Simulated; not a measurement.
**BaO: from pressures at one cell to lattice constants**

```yaml
crystal:
  lattice:
    - [0.00000, 2.75000, 2.75000]
    - [2.75000, 0.00000, 2.75000]
    - [2.75000, 2.75000, 0.00000]
  atoms:
    - { symbol: Ba, position: [0.00000, 0.00000, 0.00000] }
    - { symbol: O, position: [0.50000, 0.50000, 0.50000] }
```

The cell is COD entry 5910030, as deposited and not checked against the literature; nothing was relaxed. It differs from other determinations.

Spin–orbit coupling is left out, though it moves levels of the heavy atoms by tenths of an eV or more.

All-electron LAPW, scalar-relativistic.

Settings: a Γ-centred 8×8×8 k mesh, Fermi–Dirac smearing of 0.02 eV, basis error target 0.5 meV/atom, no spin polarisation.

With PBE, a Birch–Murnaghan fit over five volumes gives V0 = 21.65 Å³/atom, B0 = 69.1 GPa and B0′ = 4.56. At the listed cell (20.80 Å³/atom) the functionals give these pressures:

```tsv
functional	P (GPa)
PBE	3.03
LDA	-2.85
PBEsol	-0.42
r²SCAN	1.92
```

Taking the stiffness at this cell, B = B0 + B0′P = 82.9 GPa, to hold for all functionals, estimate each one's zero-pressure volume for this shape.

Murnaghan's form from the cell, V0 = V (1 − B0′P/B)^(−1/B0′), gives LDA 20.14, PBEsol 20.69, r²SCAN 21.31 Å³/atom, against 21.65 for PBE; in length, LDA -2.4 %, PBEsol -1.5 %, r²SCAN -0.5 % from PBE. Each functional's own stiffness differs, by 20 to 30 % at times, and the shifts of volume are uncertain by as much.

Run times: 15 timed runs behind this (inputs of 2 atoms) needed 8.7 to 20 s of wall time each (median 10 s), on one thread of various Arm Neoverse and Intel Xeon processors. Launch command of the longest: `dft run input.yaml --threads 1 --pin off --max-ram 2048MiB --backend cpu --events-out ev --progress --plain --runs-dir out`. The hosts were shared with other jobs. The program was a development build.
